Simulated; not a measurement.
## BP: input, output and frames of a trajectory

Theory: DFT PBE, scalar-relativistic, plane waves, PAW. The runs took a 420 eV cutoff, a shifted (0.5, 0.5, 0.5 steps) 2×2×2 mesh and Fermi–Dirac smearing (0.16 eV). The mesh is coarse. No spin polarisation.

16 atoms, starting at 1.06 times the perfect crystal's volume (space group P6_3mc, the cell as given, not relaxed at this level); constant energy, velocities drawn at 1800 K, fixed cell; 121 steps of 3 fs. The run is short and not equilibrated. The time step is on the long side.

Self-consistency was reached.

The run took 97 s on 4 threads of Intel(R) Xeon(R) 6975P-C (Granite Rapids) (shared host), peak memory 0.61 GiB.

Command:
```bash
dft run input.yaml --threads 4 --pin off --max-ram 5120MiB --backend cpu --events-out ev --progress --plain --runs-dir out
```

Input:
```yaml
crystal:
  lattice:
    - [-1.6254237523, 2.8153165227, -5.3938268027]
    - [-1.6254237523, 2.8153165227, 5.3938268027]
    - [6.5016950091, 1.0e-10, 0.0]
  atoms:
    - { symbol: B, position: [0.9164629967, 0.4168703367, 0.3333333333] }
    - { symbol: B, position: [0.4164629967, 0.9168703367, 0.3333333333] }
    - { symbol: B, position: [0.9164629967, 0.4168703367, 0.8333333333] }
    - { symbol: B, position: [0.4164629967, 0.9168703367, 0.8333333333] }
    - { symbol: B, position: [0.3331296633, 0.3335370033, 0.1666666667] }
    - { symbol: B, position: [0.8331296633, 0.8335370033, 0.1666666667] }
    - { symbol: B, position: [0.3331296633, 0.3335370033, 0.6666666667] }
    - { symbol: B, position: [0.8331296633, 0.8335370033, 0.6666666667] }
    - { symbol: P, position: [0.7293703367, 0.6039629967, 0.3333333333] }
    - { symbol: P, position: [0.2293703367, 0.1039629967, 0.3333333333] }
    - { symbol: P, position: [0.7293703367, 0.6039629967, 0.8333333333] }
    - { symbol: P, position: [0.2293703367, 0.1039629967, 0.8333333333] }
    - { symbol: P, position: [0.1460370033, 0.5206296633, 0.1666666667] }
    - { symbol: P, position: [0.6460370033, 0.0206296633, 0.1666666667] }
    - { symbol: P, position: [0.1460370033, 0.5206296633, 0.6666666667] }
    - { symbol: P, position: [0.6460370033, 0.0206296633, 0.6666666667] }
basis:
  ecutwfc: 420
kpoints:
  mp_grid: { grid: [2, 2, 2], shift: [0.5, 0.5, 0.5] }
hamiltonian:
  xc: pbe
scf:
  occupations: { method: fermi_dirac, width: 0.1551 }
  lower_state_search: "off"
  convergence: { dr2_threshold: 1.0e-07 }
output:
  forces: true
  stress: true
md:
  timestep: 3.0
  n_steps: 121
  ensemble: nve
  temperature: 1800.0
  initial_velocities: maxwell_boltzmann
  seed: 76908
```

Output (its end):
```
...
SCF converged after 6 iterations
Free energy (F): -7297.507076 eV
Harris-Foulkes:  -7297.507076 eV  (|F-HF|=5.72e-9)
Internal energy: -7297.505308 eV  (E = F + TS)
E sigma→0 (E₀):  -7297.506192 eV
Entropy (-TS):   -0.001768 eV (-0.110 meV/atom)
Fermi energy:    8.999387 eV
--- Per-component energies (eV) ---
  E_band       = 141.477067
  E_kinetic    = 953.196459
  E_local      = -592.850052  (includes V_loc(G=0)·N_el)
  E_nonlocal   = 359.658734
  E_hartree    = 148.760222
  E_xc         = -751.785261
  E_vxc        = -795.014379  (∫ρ·V_xc dr)
  E_paw        = -5182.923770  (= ΣΔE_a)
  E_vpaw       = -81.034612  (= ΣTr[D̂ρ^β])
  E_aug_tail   = 0.000001  (compensation charges beyond the density's cutoff)
  E_ewald      = -2231.561642
  E_smearing   = -0.001768  (= −TS)
  E_closure    = 0.000000  (closes the sum)
  Σ components = -7297.507076   (vs F -7297.507076, Δ=0.00e0)
--- Forces (eV/Å), atoms counted from 1 ---
  atom   1  B     -3.52868034    -2.47582848     1.89241395
  atom   2  B      1.47355965    -1.05769181     0.31549376
  atom   3  B      0.50429698     1.18863565     0.68889352
  atom   4  B      0.29422249     0.23809479    -1.67165277
  atom   5  B     -2.78234364     1.68393060     2.27379809
  atom   6  B     -0.74059655     1.48265021     0.26099551
  atom   7  B     -1.47946405    -1.79567478     0.86133652
  atom   8  B     -0.50667928     0.48509302    -0.27317814
  atom   9  P      0.36073756     0.67663120    -0.34704130
  atom  10  P      4.52934849    -2.19917326    -2.18247752
  atom  11  P      1.50698128     0.08222942     1.09040362
  atom  12  P      0.44488732    -0.27154977     1.61441673
  atom  13  P     -1.81479654     0.91857766    -0.25107127
  atom  14  P     -1.43469386    -0.88614558    -1.25161923
  atom  15  P      3.77991222     3.19787587    -2.13182017
  atom  16  P     -0.60669256    -1.26765730    -0.88888797
  max |Σ_I F_I| component: 3.34e-6 eV/Å
--- Stress (GPa, compression-positive) ---
       -2.866359      -2.575339      -1.645402
       -2.575339      -4.869253      -0.116996
       -1.645402      -0.116997      -6.616094
  P = ⅓ Tr σ = -4.7839 GPa (-47.839 kbar)
--- MD trajectory: 121 steps, t = 0.0 → 363.0 fs ---
  final state: T = 774.3 K   F+E_penalty+E_count = -7297.50707565 eV   E_kin = 1.501231 eV
  conserved energy: peak-to-peak 9.051e-2 eV (5.657e-3 eV/atom) over 363.0 fs
```

Frames along the run (Å, eV/Å; dE is the potential energy from the first frame):

```xyz
16
Lattice="-1.625 2.815 -5.394 -1.625 2.815 5.394 6.502 0.000 0.000" Properties=species:S:1:pos:R:3:forces:R:3 pbc="T T T" time_fs=0.00 dE_eV=0.0000 T_K=1800
B     0.000    3.754   -2.695   -0.050   -0.029   -0.058
B     0.000    3.754    2.699   -0.050   -0.029   -0.058
B     3.251    3.754   -2.695   -0.050   -0.029   -0.058
B     3.251    3.754    2.699   -0.050   -0.029   -0.058
B     0.000    1.877    0.002    0.050    0.029   -0.058
B    -1.625    4.692    0.002    0.050    0.029   -0.058
B     3.251    1.877    0.002    0.050    0.029   -0.058
B     1.625    4.692    0.002    0.050    0.029   -0.058
P     0.000    3.754   -0.676   -0.065   -0.038    0.058
P     1.625    0.938   -0.676   -0.065   -0.038    0.058
P     3.251    3.754   -0.676   -0.065   -0.038    0.058
P     4.876    0.938   -0.676   -0.065   -0.038    0.058
P     0.000    1.877    2.020    0.065    0.038    0.058
P     0.000    1.877   -3.373    0.065    0.038    0.058
P     3.251    1.877    2.020    0.065    0.038    0.058
P     3.251    1.877   -3.373    0.065    0.038    0.058
16
Lattice="-1.625 2.815 -5.394 -1.625 2.815 5.394 6.502 0.000 0.000" Properties=species:S:1:pos:R:3:forces:R:3 pbc="T T T" time_fs=30.00 dE_eV=1.7233 T_K=937
B    -0.087    3.751   -2.629    1.165   -0.023   -0.504
B     0.082    3.769    2.767   -0.783   -0.429   -0.266
B     3.151    3.785   -2.779    1.965   -0.906    0.384
B     3.339    3.690    2.603    0.982    0.682    1.683
B    -0.071    1.836    0.063    1.144   -0.031   -0.212
B    -1.675    4.667   -0.064    0.084    0.118    1.041
B     3.248    1.931   -0.260    0.085    0.381    2.359
B     1.598    4.713   -0.011   -0.982   -0.230    1.286
P    -0.035    3.680   -0.573   -0.396    1.201   -1.258
P     1.635    0.936   -0.577   -0.724   -0.380   -1.597
P     3.067    3.854   -0.830    2.470   -1.207    1.146
P     4.884    0.916   -0.683   -0.494    0.114   -0.950
P    -0.032    1.859    2.033    0.045    0.574    0.806
P     0.063    1.916   -3.329   -0.051   -0.418   -0.837
P     3.344    1.924    1.908   -2.513   -0.679   -0.807
P     3.387    1.811   -3.244   -1.996    1.235   -2.274
16
Lattice="-1.625 2.815 -5.394 -1.625 2.815 5.394 6.502 0.000 0.000" Properties=species:S:1:pos:R:3:forces:R:3 pbc="T T T" time_fs=60.00 dE_eV=1.6688 T_K=970
B    -0.050    3.682   -2.690    1.285    1.344    0.280
B    -0.058    3.727    2.723    1.854    0.243   -0.460
B     3.340    3.709   -2.751   -1.287    0.602    0.404
B     3.402    3.742    2.777   -1.642   -0.054   -1.591
B     0.040    1.875    0.017   -0.792    0.003    0.115
B    -1.692    4.731    0.125    0.583   -0.553   -2.400
B     3.187    1.978    0.076    0.560   -1.634   -2.939
B     1.489    4.685    0.036    1.460    0.160   -1.270
P    -0.080    3.775   -0.641    0.234   -0.940   -0.493
P     1.598    0.889   -0.735    0.108    1.417    1.940
P     3.263    3.753   -0.631   -1.392    0.786   -0.867
P     4.851    0.924   -0.650    0.076    0.697    0.428
P     0.047    1.907    2.088   -0.331   -1.231   -1.531
P     0.104    1.869   -3.400   -2.004    0.385    1.874
P     3.276    1.912    1.907    0.223   -0.725    4.117
P     3.228    1.871   -3.454    1.065   -0.500    2.392
16
Lattice="-1.625 2.815 -5.394 -1.625 2.815 5.394 6.502 0.000 0.000" Properties=species:S:1:pos:R:3:forces:R:3 pbc="T T T" time_fs=90.00 dE_eV=1.9320 T_K=825
B     0.111    3.733   -2.783   -2.939   -1.092    1.432
B     0.045    3.738    2.610   -1.342    0.088    0.523
B     3.327    3.783   -2.545   -0.531   -0.281   -1.812
B     3.079    3.830    2.662    1.750   -1.225    1.046
B    -0.056    1.929   -0.025    0.466   -0.352   -0.578
B    -1.575    4.708   -0.130   -0.651    0.191    1.536
B     3.258    1.687    0.061   -0.194    2.165    0.713
B     1.737    4.702   -0.087   -0.778    0.207    0.818
P     0.053    3.754   -0.723   -0.418    0.798    0.144
P     1.575    1.013   -0.701    0.684   -1.666   -0.501
P     3.311    3.683   -0.634    0.534   -0.283    0.767
P     4.874    0.975   -0.719   -0.199   -0.958    0.216
P     0.021    1.812    1.909    0.479    1.260    2.063
P    -0.123    1.857   -3.331    2.391   -0.192   -1.797
P     3.253    1.849    2.268    1.754    1.328   -3.670
P     3.230    1.965   -3.391   -1.005    0.012   -0.903
16
Lattice="-1.625 2.815 -5.394 -1.625 2.815 5.394 6.502 0.000 0.000" Properties=species:S:1:pos:R:3:forces:R:3 pbc="T T T" time_fs=120.00 dE_eV=1.7020 T_K=948
B    -0.290    3.671   -2.588    2.385    0.435   -1.262
B    -0.059    3.784    2.739    0.117   -0.401   -0.388
B     3.183    3.775   -2.830    1.397   -0.416    1.761
B     3.220    3.707    2.616   -0.092    0.706    1.104
B     0.066    1.847   -0.079   -0.450    0.722    1.190
B    -1.566    4.683    0.036   -0.180    0.222   -0.700
B     3.343    1.966   -0.017   -0.847   -2.050    0.662
B     1.695    4.699   -0.058   -0.397   -0.291    1.199
P     0.033    3.818   -0.614    0.037   -1.915   -1.391
P     1.679    0.888   -0.658   -0.111    1.263   -0.121
P     3.341    3.731   -0.630   -0.931    1.469   -1.930
P     4.871    0.926   -0.625    1.137    0.478   -1.771
P    -0.049    1.957    1.998    0.140   -1.313   -0.230
P    -0.031    1.814   -3.463   -0.779    1.519    2.854
P     3.299    1.901    2.000   -2.591   -0.577   -0.073
P     3.166    1.864   -3.349    1.165    0.150   -0.902
16
Lattice="-1.625 2.815 -5.394 -1.625 2.815 5.394 6.502 0.000 0.000" Properties=species:S:1:pos:R:3:forces:R:3 pbc="T T T" time_fs=150.00 dE_eV=2.6183 T_K=490
B     0.143    3.847   -2.830   -4.142   -1.528    3.105
B    -0.109    3.721    2.752    1.430    0.669   -0.022
B     3.241    3.698   -2.702   -0.621    0.132   -1.430
B     3.325    3.710    2.766   -0.693    0.308   -0.973
B     0.036    1.885    0.130    0.296   -0.832   -1.010
B    -1.683    4.699    0.074    0.718   -0.176   -0.936
B     3.290    1.955   -0.063    0.018   -0.354   -1.702
B     1.503    4.695    0.114    1.236   -0.352   -2.145
P     0.004    3.638   -0.716   -0.345    2.530    1.174
P     1.642    0.941   -0.657    0.246   -0.080    0.562
P     3.197    3.864   -0.813   -0.106   -1.157    3.184
P     5.014    0.896   -0.662   -2.373    0.439    0.974
P    -0.031    1.854    2.142    0.169    0.555   -1.386
P     0.002    1.995   -3.227   -0.077   -2.366   -2.610
P     3.118    1.864    1.810    5.246    2.197    1.589
P     3.310    1.820   -3.368   -1.001    0.015    1.624
16
Lattice="-1.625 2.815 -5.394 -1.625 2.815 5.394 6.502 0.000 0.000" Properties=species:S:1:pos:R:3:forces:R:3 pbc="T T T" time_fs=180.00 dE_eV=1.7221 T_K=940
B    -0.126    3.647   -2.547    1.141    0.729   -2.029
B     0.156    3.739    2.707   -2.259   -0.544   -0.048
B     3.236    3.834   -2.706    0.963   -1.419    0.609
B     3.301    3.798    2.614   -0.081   -0.341    1.215
B    -0.034    1.878    0.006   -0.085   -0.160    0.014
B    -1.621    4.718   -0.064   -1.367   -0.121    1.141
B     3.231    1.780   -0.055    0.088    2.114    1.300
B     1.618    4.660   -0.061   -0.890    0.874    1.310
P    -0.067    3.785   -0.583    0.823   -1.414   -1.369
P     1.641    0.934   -0.668   -1.095    0.091   -0.466
P     3.163    3.757   -0.678    1.717   -0.785   -0.741
P     4.798    0.930   -0.688    1.924   -0.425   -0.712
P    -0.024    1.865    2.002    1.484   -0.280    0.927
P     0.020    1.816   -3.438    1.087    1.721    1.205
P     3.432    1.991    2.028   -3.693   -1.626   -0.948
P     3.287    1.848   -3.344    0.242    1.584   -1.409
16
Lattice="-1.625 2.815 -5.394 -1.625 2.815 5.394 6.502 0.000 0.000" Properties=species:S:1:pos:R:3:forces:R:3 pbc="T T T" time_fs=213.00 dE_eV=1.7771 T_K=906
B     0.061    3.760   -2.780   -0.199   -1.321    1.668
B    -0.016    3.764    2.628    0.955   -0.551    0.612
B     3.339    3.698   -2.757    0.073    1.739    1.867
B     3.170    3.768    2.717    0.687    0.325   -0.314
B    -0.063    1.824   -0.151    0.005    1.581    1.656
B    -1.668    4.661    0.011    0.595    0.932   -0.203
B     3.298    1.947    0.096   -1.409   -2.441    0.803
B     1.620    4.726   -0.080   -0.086   -0.496    0.790
P    -0.040    3.779   -0.731    0.367   -0.510    0.288
P     1.491    0.953   -0.718    2.361   -0.919   -0.243
P     3.296    3.653   -0.546   -1.104    2.615   -2.297
P     4.788    0.990   -0.686    0.331   -0.853   -0.252
P     0.168    1.826    1.983   -2.917    1.448   -1.065
P     0.065    1.893   -3.389   -1.633   -0.652   -0.191
P     3.270    1.821    2.202    1.602    1.833   -2.455
P     3.221    1.978   -3.409    0.371   -2.728   -0.663
16
Lattice="-1.625 2.815 -5.394 -1.625 2.815 5.394 6.502 0.000 0.000" Properties=species:S:1:pos:R:3:forces:R:3 pbc="T T T" time_fs=243.00 dE_eV=1.4018 T_K=1105
B    -0.018    3.775   -2.830    0.035   -0.169    1.592
B    -0.025    3.727    2.721    0.306    0.911   -0.359
B     3.324    3.789   -2.602   -1.350   -0.714   -2.221
B     3.272    3.727    2.704   -0.999   -0.340    0.297
B    -0.056    1.971    0.113    0.619   -1.590   -2.017
B    -1.617    4.726    0.041    0.249   -1.049   -0.283
B     3.139    1.814    0.018    2.339    1.391   -1.081
B     1.587    4.734    0.042    1.137   -0.804   -0.779
P     0.054    3.735   -0.656   -1.396    1.101   -0.759
P     1.662    0.901   -0.711   -1.704    0.516    1.192
P     3.270    3.821   -0.709   -0.412   -1.070    1.774
P     4.907    0.900   -0.648   -1.117    1.376    0.007
P    -0.070    1.940    2.018    1.336   -1.045    0.856
P    -0.067    1.817   -3.311    1.553    1.633   -1.197
P     3.263    1.912    1.949   -0.029   -1.234    1.348
P     3.288    1.827   -3.410   -0.567    1.088    1.629
16
Lattice="-1.625 2.815 -5.394 -1.625 2.815 5.394 6.502 0.000 0.000" Properties=species:S:1:pos:R:3:forces:R:3 pbc="T T T" time_fs=273.00 dE_eV=1.5780 T_K=1008
B    -0.216    3.731   -2.611    1.646    0.292   -0.776
B     0.016    3.803    2.783   -1.100   -0.747   -0.434
B     3.066    3.767   -2.826    1.830   -0.646    1.058
B     3.288    3.686    2.722   -0.023    0.387   -0.740
B     0.134    1.835   -0.045   -1.592    0.514    1.426
B    -1.565    4.693   -0.027   -1.024   -0.019    0.570
B     3.418    1.957   -0.116   -1.504   -0.286    0.381
B     1.683    4.614    0.067   -0.669    1.155    0.097
P     0.018    3.755   -0.551    0.638   -0.876   -1.828
P     1.730    0.921   -0.575    0.234    0.573   -1.848
P     3.220    3.799   -0.801    0.719   -0.207    0.723
P     4.926    0.925   -0.689    1.319   -0.898    0.161
P    -0.109    1.887    2.065    0.377    0.320   -0.652
P    -0.031    1.934   -3.421    0.050   -0.776    1.601
P     3.221    1.880    1.839   -1.258    0.576    1.906
P     3.254    1.815   -3.253    0.358    0.638   -1.648
16
Lattice="-1.625 2.815 -5.394 -1.625 2.815 5.394 6.502 0.000 0.000" Properties=species:S:1:pos:R:3:forces:R:3 pbc="T T T" time_fs=303.00 dE_eV=1.3616 T_K=1122
B     0.066    3.857   -2.753   -2.624   -2.776    1.871
B    -0.087    3.725    2.644    1.200    0.089    0.560
B     3.251    3.699   -2.729   -0.505    1.047    1.243
B     3.183    3.787    2.644    1.019    0.042    0.898
B     0.001    1.816   -0.003    0.830    1.324    0.382
B    -1.660    4.641    0.027    0.718    1.193   -0.564
B     3.356    1.896   -0.002   -1.121   -0.674    0.264
B     1.638    4.726   -0.055   -0.272   -1.069    0.818
P     0.006    3.723   -0.699   -0.455    0.562    0.374
P     1.585    1.005   -0.742    1.697   -1.646    1.025
P     3.232    3.749   -0.626    0.651   -0.507   -0.888
P     5.010    0.898   -0.708   -2.704    0.963   -0.234
P     0.016    1.833    2.065   -0.763    0.625   -1.211
P     0.026    1.898   -3.348   -1.236    0.286   -1.258
P     3.167    1.888    2.127    3.867    1.207   -2.912
P     3.214    1.900   -3.395   -0.303   -0.665   -0.369
16
Lattice="-1.625 2.815 -5.394 -1.625 2.815 5.394 6.502 0.000 0.000" Properties=species:S:1:pos:R:3:forces:R:3 pbc="T T T" time_fs=333.00 dE_eV=2.5051 T_K=542
B    -0.106    3.567   -2.636    1.098    1.961   -1.355
B     0.132    3.707    2.662   -1.200    0.465   -0.308
B     3.341    3.831   -2.505   -0.181   -0.943   -1.965
B     3.250    3.808    2.650   -0.958   -0.236    0.473
B    -0.123    1.997    0.009    0.514   -1.703   -0.514
B    -1.644    4.807   -0.002    0.111   -2.540    0.195
B     3.122    1.749    0.194    1.330    1.121   -1.778
B     1.586    4.685   -0.057    0.634    0.314   -0.120
P    -0.052    3.801   -0.718   -0.031   -0.355    0.711
P     1.641    0.868   -0.760   -1.751    2.688    1.060
P     3.322    3.658   -0.539   -1.579    1.053   -0.809
P     4.728    0.986   -0.641    1.793   -0.614   -0.690
P     0.025    1.882    1.983    0.811   -0.817    0.933
P    -0.031    1.801   -3.446    1.589    1.017    1.442
P     3.464    1.962    2.085   -2.943   -1.478    1.207
P     3.226    1.935   -3.479    0.762    0.067    1.517
16
Lattice="-1.625 2.815 -5.394 -1.625 2.815 5.394 6.502 0.000 0.000" Properties=species:S:1:pos:R:3:forces:R:3 pbc="T T T" time_fs=363.00 dE_eV=2.0547 T_K=774
B     0.153    3.854   -2.758   -3.529   -2.476    1.892
B    -0.044    3.807    2.728    1.474   -1.058    0.315
B     3.276    3.701   -2.786    0.504    1.189    0.689
B     3.270    3.719    2.789    0.294    0.238   -1.672
B     0.017    1.811   -0.135   -2.782    1.684    2.274
B    -1.628    4.580   -0.009   -0.741    1.483    0.261
B     3.293    2.025   -0.055   -1.479   -1.796    0.861
B     1.609    4.674    0.050   -0.507    0.485   -0.273
P     0.000    3.701   -0.675    0.361    0.677   -0.347
P     1.490    0.951   -0.590    4.529   -2.199   -2.182
P     3.149    3.792   -0.780    1.507    0.082    1.090
P     4.801    0.942   -0.715    0.445   -0.272    1.614
P     0.123    1.873    1.996   -1.815    0.919   -0.251
P     0.072    1.937   -3.312   -1.435   -0.886   -1.252
P     3.240    1.806    2.037    3.780    3.198   -2.132
P     3.312    1.884   -3.305   -0.607   -1.268   -0.889
```